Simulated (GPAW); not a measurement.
# HgSe (F-43m) in GPAW: further runs, part 2 of 2

GPAW 26.7.0.

## Step 3: Band structure, optPBE-vdW, spin-orbit coupling, no magnetisation

File run.py:

```python
import numpy as np
from ase.dft.bandgap import bandgap
from ase.io import read, write
from gpaw import GPAW, PW
from gpaw.spinorbit import soc_eigenstates

atoms = read('HgSe.xyz')

calc = GPAW(mode=PW(600),
            xc={'name': 'optPBE-vdW', 'backend': 'libvdwxc'},
            kpts={'size': (6, 6, 6), 'gamma': True},
            occupations={'name': 'fermi-dirac', 'width': 0.05},
            nbands=18,
            convergence={'density': 1e-05, 'energy': 1e-05},
            maxiter=150,
            txt='gpaw.txt')
atoms.calc = calc
energy = atoms.get_potential_energy()
forces = atoms.get_forces()
calc.write('gs.gpw')
write('result.traj', atoms)
print(f'Energy: {energy:.6f} eV')
print('Forces (eV/A):')
print(forces.round(4))
print('Fermi level:', round(calc.get_fermi_level(), 4), 'eV')
print(f'Gap: {bandgap(calc)[0]:.4f} eV, direct: {bandgap(calc, direct=True)[0]:.4f} eV')

path = atoms.cell.bandpath('GXWKGLUWLK,UX', npoints=100, eps=1e-4)
bs_calc = calc.fixed_density(kpts=path, symmetry='off', nbands=30,
                             convergence={'bands': 'CBM+6.0', 'eigenstates': 1e-6}, txt='bands.txt')
bs = bs_calc.band_structure()
bs.write('bs.json')
print(f'Gap on the path: {bandgap(bs_calc)[0]:.4f} eV')

soc = soc_eigenstates(bs_calc, theta=90, phi=45)
np.savetxt('soc_bands.dat', soc.eigenvalues(), fmt='%.4f')
mesh = soc_eigenstates('gs.gpw', theta=90, phi=45)
np.savetxt('soc_mesh.dat', mesh.eigenvalues(), fmt='%.4f')
print('Fermi level with spin-orbit coupling:', round(mesh.fermi_level, 4), 'eV')
```

File HgSe.xyz:

```xyz
2
Lattice="0.0000000000 3.0390000000 3.0390000000 3.0390000000 0.0000000000 3.0390000000 3.0390000000 3.0390000000 0.0000000000" Properties=species:S:1:pos:R:3 pbc="T T T"
Hg     0.0000000000      0.0000000000      0.0000000000
Se     4.5585000000      4.5585000000      4.5585000000
```

Potentials or basis: GPAW PAW data sets (gpaw-data 1.2.1), pw.

Started as:

```console
$ OMP_NUM_THREADS=1 python run.py
```

gpaw.txt:

```text
__  _  _
 | _ |_)|_||  |
 |__||  | ||/\| - 26.7.0

Input parameters:
  mode=PW(ecut=600.0),
  convergence={'density': 1e-05, 'energy': 1e-05},
  kpts=MonkhorstPack(size=(6, 6, 6), gamma=True),
  maxiter=150,
  nbands=18,
  occupations=Occupations(name='fermi-dirac', width=0.05),
  xc=XC(name='optPBE-vdW', backend='libvdwxc')

Diagonalizing LCAO Hamiltonian
Converting LCAO to pw mode

                     Se

       Hg

Atoms  # Å, Bohr magnetons
|   | symbol |        x |        y |        z |    initial magnetic moments |
|---|--------|----------|----------|----------|-----------------------------|
| 0 |     Hg | 0.000000 | 0.000000 | 0.000000 | ( 0.0000,  0.0000,  0.0000) |
| 1 |     Se | 4.558500 | 4.558500 | 4.558500 | ( 0.0000,  0.0000,  0.0000) |

Unit cell  # Å
| periodic |        x |        y |        z |  lengths |    angles |
|----------|----------|----------|----------|----------|-----------|
|      yes | 0.000000 | 3.039000 | 3.039000 | 4.297795 | 60.000000 |
|      yes | 3.039000 | 0.000000 | 3.039000 | 4.297795 | 60.000000 |
|      yes | 3.039000 | 3.039000 | 0.000000 | 4.297795 | 60.000000 |

Number of symmetries: 24
Symmetry operations  # r_c * U_cc + t_c -> r_c
|    | kind |            matrix            |
|----|------|------------------------------|
|  0 |  E   |  1, 0, 0,  0, 1, 0,  0, 0, 1 |
|  1 |  σ   |  1, 0, 0,  0, 0, 1,  0, 1, 0 |
|  2 |  σ   |  1, 0,-1,  0, 1,-1,  0, 0,-1 |
|  3 |  C3  |  1, 0,-1,  0, 0,-1,  0, 1,-1 |
|  4 |  C3  |  1,-1, 0,  0,-1, 1,  0,-1, 0 |
|  5 |  σ   |  1,-1, 0,  0,-1, 0,  0,-1, 1 |
|  6 |  σ   |  0, 1, 0,  1, 0, 0,  0, 0, 1 |
|  7 |  C3  |  0, 1, 0,  0, 0, 1,  1, 0, 0 |
|  8 |  C2  |  0, 1,-1,  1, 0,-1,  0, 0,-1 |
|  9 |  S4  |  0, 1,-1,  0, 0,-1,  1, 0,-1 |
| 10 |  C3  |  0, 0, 1,  1, 0, 0,  0, 1, 0 |
| 11 |  σ   |  0, 0, 1,  0, 1, 0,  1, 0, 0 |
| 12 |  S4  |  0, 0,-1,  1, 0,-1,  0, 1,-1 |
| 13 |  C3  |  0, 0,-1,  0, 1,-1,  1, 0,-1 |
| 14 |  S4  |  0,-1, 1,  1,-1, 0,  0,-1, 0 |
| 15 |  C2  |  0,-1, 1,  0,-1, 0,  1,-1, 0 |
| 16 |  C3  |  0,-1, 0,  1,-1, 0,  0,-1, 1 |
| 17 |  S4  |  0,-1, 0,  0,-1, 1,  1,-1, 0 |
| 18 |  S4  | -1, 1, 0, -1, 0, 1, -1, 0, 0 |
| 19 |  C3  | -1, 1, 0, -1, 0, 0, -1, 0, 1 |
| 20 |  C3  | -1, 0, 1, -1, 1, 0, -1, 0, 0 |
| 21 |  S4  | -1, 0, 1, -1, 0, 0, -1, 1, 0 |
| 22 |  σ   | -1, 0, 0, -1, 1, 0, -1, 0, 1 |
| 23 |  C2  | -1, 0, 0, -1, 0, 1, -1, 1, 0 |

BZ-sampling:
  Number of BZ points: 216
  Number of IBZ points: 16

  Monkhorst-Pack size: [6, 6, 6]
  Monkhorst-Pack shift: [0.08333333333333333, 0.08333333333333333, 0.08333333333333333]

K-points  # in reciprocal-cell coordinates
[... 77 lines left out ...]
    projectors
    | kind |    occ | energy [eV] | rcut [Å] |
    |------|--------|-------------|----------|
    |   4s |  2.000 |     -17.277 |    0.847 |
    |   4p |  4.000 |      -6.512 |    1.005 |
    |    s |        |       9.935 |    0.847 |
    |    p |        |      20.699 |    1.005 |
    |    d |        |       0.000 |    0.847 |

    Using partial waves for Se as LCAO basis

Reference energy: -599259.310858  # eV

eigensolver:
  PPCG
  Converge bands: occupied
  niter=2

density mixing:
  MSR1-Mixer
  Pratt-step length: 0.05
  Maximum mixing coefficient: 0.75
  Old densities: 10
  SVD Regularization: 0.005
  Good broyden scale: 1.0
  Trust region scale: 1.0
  Backstep threshold: 4.0
  History deletion threshold: 6.0
  Fourier metric: weight=20.0, sigma=0.015

occupation numbers:
  Fermi-Dirac:
    width: 0.0500  # eV

poisson solver:
  ecut: 4800.0  # eV

xc functional:
  name: vdW-optPBE with libvdwxc
  Mode: serial
  Semilocal: GGA_X_OPTPBE_VDW+LDA_C_PW with 2 nearest neighbor stencil
  Corresponding non-local functional: vdW-DF
  Local blocksize: 50 x 50 x 50
  PAW datasets: PBE

convergence criteria:
- Maximum integral of absolute [dens]ity change: 1e-05 electrons / valence electron
- Maximum [total energy] change in last 3 cyles: 1e-05 eV / valence electron
- Maximum integral of absolute [eigenst]ate change: 4e-08 eV^2 / valence electron
maximum number of iterations: 150

SCF iterations
|iter     | |      energy | eigst |  dens |
|---------|-|-------------|-------|-------|
|iter:   1| |  -47.876690 | -0.19 |       |
|iter:   2| |  -47.823588 | -2.18 | -1.35 |
|iter:   3| |  -47.709872 | -1.62 | -1.39 |
|iter:   4| |  -47.725451 | -2.84 | -1.96 |
|iter:   5| |  -47.728415 | -3.41 | -2.40 |
|iter:   6| |  -47.728531 | -4.94 | -3.21 |
|iter:   7| |  -47.728538c| -5.90 | -3.70 |
|iter:   8| |  -47.728538c| -7.36 | -4.47 |
|iter:   9| |  -47.728538c| -7.64c| -5.18c|

Converged in 9 steps
Energy contributions relative to reference atoms: (reference = -599259.310858)

Energy contributions:
  Kinetic:          47.054500
  Coulomb:         -40.283965
  Zero:             -2.403216
  External:          0.000000
  Xc:              -52.095356
  Entropy:          -0.001002
  Spinorbit:         0.000000
  ----------------------------
  Free energy:     -47.729039
  Extrapolated:    -47.728538

dipole moment: (-17.365380, -17.365380, -17.365380)  # |e|*Ang

Fermi level: 4.469
Eigenvalues  # (at kpt = [0.000, 0.000, 0.000])
| band index |      eig [eV] | occ [0-2] |
|------------|---------------|-----------|
|          0 |       -58.744 |     2.000 |
|        ... |               |           |
|          5 |        -2.887 |     2.000 |
|          6 |        -2.887 |     2.000 |
|          7 |        -2.191 |     2.000 |
|          8 |        -2.191 |     2.000 |
|          9 |         3.632 |     2.000 |
|         10 |         4.431 |     1.360 |
|         11 |         4.431 |     1.360 |
|         12 |         4.431 |     1.360 |
|         13 |        10.000 |     0.000 |
|         14 |        10.000 |     0.000 |
|         15 |        10.000 |     0.000 |
|         16 |        13.102 |     0.000 |
|         17 |        15.805 |     0.000 |

No gap
No difference between direct/indirect transitions

Forces  # eV/Ang
|        x |        y |        z |
|----------|----------|----------|
|  0.00000 |  0.00000 | -0.00000 |  # Hg   0
| -0.00000 | -0.00000 | -0.00000 |  # Se   1

# Writing to gs.gpw (mode='')
```

stdout:

```text
Energy: -47.728538 eV
Forces (eV/A):
[[ 0.  0. -0.]
 [-0. -0. -0.]]
Fermi level: 4.4691 eV
Gap: 0.0000 eV, direct: 0.0000 eV
Gap on the path: 0.0000 eV
Fermi level with spin-orbit coupling: 4.5583 eV
```

What came out:

* Free energy: -47.7290 eV
* Band gap along the path: none (metal or under the smearing width)

Levels at the corners of the path, in eV from the Fermi level:
```tsv
point	band 21	band 22	band 23	band 24	band 25	band 26	band 27	band 28
Γ	-0.26	-0.26	-0.01	-0.01	-0.01	-0.01	4.48	4.48
X	-2.42	-2.42	-2.36	-2.36	2.77	2.77	2.91	2.91
W	-2.99	-2.65	-2.56	-2.43	3.53	3.73	4.95	5.06
K	-3.08	-2.86	-2.01	-1.92	2.87	2.95	4.39	4.40
Γ	-0.26	-0.26	-0.01	-0.01	-0.01	-0.01	4.48	4.48
L	-1.17	-1.17	-0.95	-0.95	1.11	1.11	5.85	5.85
U	-3.08	-2.86	-2.01	-1.92	2.87	2.95	4.39	4.40
W	-2.99	-2.65	-2.56	-2.43	3.53	3.73	4.95	5.06
L	-1.17	-1.17	-0.95	-0.95	1.11	1.11	5.85	5.85
K	-3.08	-2.86	-2.01	-1.92	2.87	2.95	4.39	4.40
U	-3.08	-2.86	-2.01	-1.92	2.87	2.95	4.39	4.40
X	-2.42	-2.42	-2.36	-2.36	2.77	2.77	2.91	2.91
```

Caveat: spin-orbit coupling was added after a scalar SCF, so levels and gaps hold it while energy, forces, pressure and moments don't; this program's spin-orbit splittings come out too wide for heavy elements; the PAW data sets were made with another functional, which shifts forces and pressure a little.

## Step 4: Equation of state, vdW-DF

File run.py:

```python
from ase.eos import EquationOfState
from ase.io import Trajectory
from ase.spacegroup import crystal
from ase.units import GPa
from gpaw import GPAW, PW

# Hg 4a
# Se 4c
atoms = crystal(['Hg', 'Se'],
                basis=[[0.0, 0.0, 0.0],
                       [0.25, 0.25, 0.25]],
                spacegroup=216, setting=1,  # F-43m
                cellpar=[6.078, 6.078, 6.078, 90.0, 90.0, 90.0],
                primitive_cell=True)

traj = Trajectory('eos.traj', 'w')
volumes, energies = [], []
for x in [0.94, 0.96, 0.98, 1.0, 1.02, 1.04, 1.06]:
    a = atoms.copy()
    a.set_cell(atoms.cell * x**(1 / 3), scale_atoms=True)
    calc = GPAW(mode=PW(600),
                xc={'name': 'vdW-DF', 'backend': 'libvdwxc'},
                kpts={'size': (6, 6, 6), 'gamma': True},
                occupations={'name': 'fermi-dirac', 'width': 0.05},
                nbands=18,
                convergence={'density': 1e-05, 'energy': 1e-05},
                maxiter=150,
                txt=f'eos-{x:.2f}.txt')
    a.calc = calc
    energies.append(a.get_potential_energy(force_consistent=True))
    volumes.append(a.get_volume())
    calc.write(f'eos-{x:.2f}.gpw')
    traj.write(a)
    print(f'{x:.2f} {volumes[-1]:10.4f} A^3 {energies[-1]:14.6f} eV', flush=True)

v0, e0, B = EquationOfState(volumes, energies, eos='birchmurnaghan').fit()
print(f'V0 = {v0:.4f} A^3, E0 = {e0:.6f} eV, B0 = {B / GPa:.2f} GPa')
```

Started as:

```console
$ OMP_NUM_THREADS=1 python run.py
```

It converged, with:

| Property | Result |
| --- | --- |
| Equilibrium volume | outside the volumes run |

Energy against volume, from the lowest point:
```
volume (Å³/atom)  energy (meV/atom)
          26.383             196.43
          26.944             149.40
          27.505             108.83
          28.067              74.27
          28.628              45.02
          29.189              20.33
          29.751               0.00
```

Caveat: the PAW data sets were made with another functional, which shifts forces and pressure a little. The run has no spin-orbit coupling, so splittings on Hg are missing.

## Step 5: Against experiment

Step 2. A measured bulk modulus of HgSe is 51.6 GPa (quoted in “The pseudo-binary mercury chalcogenide alloy HgSe0.7S0.3 at high pressure: a mechanism of the zinc blende/cinnabar reconstructive phase transition”, 2002, arxiv:cond-mat/0209548); the calculated 57 GPa misses it by +11.0 %. The fit is for a static lattice scaled at fixed shape and fixed fractional positions.
